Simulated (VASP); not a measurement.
Write the native input for VASP 6.6.1 that does the following.

- Task: single point
- Functional: PBEsol
- Potentials or basis: VASP PAW PBE potentials, release 64 (La, P)
- Cutoff: 520 eV
- k mesh: 12 × 12 × 12
- Occupations: gaussian, width 0.1 eV
- Spin: no spin polarisation
- Dipole correction: no
- Further INCAR settings: ALGO = Normal; EDIFF = 1e-07; NBANDS = 15

The structure of LaP lies in POSCAR:

```
LaP
1.0
    0.0000000000      2.9893524216      2.9893524216
    2.9893524216      0.0000000000      2.9893524216
    2.9893524216      2.9893524216      0.0000000000
La P
1 1
Direct
    0.0000000000      0.0000000000      0.0000000000
    0.5000000000      0.5000000000      0.5000000000
```

The input as run:

INCAR

```
SYSTEM = LaP
ALGO = Normal
EDIFF = 1E-7
ENCUT = 520
GGA = PS
ISIF = 2
ISMEAR = 0
LASPH = .TRUE.
LCHARG = .FALSE.
LREAL = .FALSE.
LWAVE = .FALSE.
NBANDS = 15
NELM = 80
PREC = Accurate
SIGMA = 0.1
```

KPOINTS

```
k-points
0
G
  12 12 12
  0 0 0
```

Potentials or basis: VASP PAW PBE potentials, release 64 (La, P).

Launch:

```console
$ cat potpaw_PBE.64/La/POTCAR potpaw_PBE.64/P/POTCAR > POTCAR
$ mpirun -np 1 vasp_std > vasp.out
```

Results of the run:

The pressure is -0.1 GPa and the band gap on the k mesh is none (metal or under the smearing width).

Caveat: the PAW data sets were made with another functional, which shifts forces and pressure a little.

It took 73 s on 1 thread of Intel(R) Xeon(R) Platinum 8488C (Sapphire Rapids), on a shared host, peak memory 0.22 GiB.
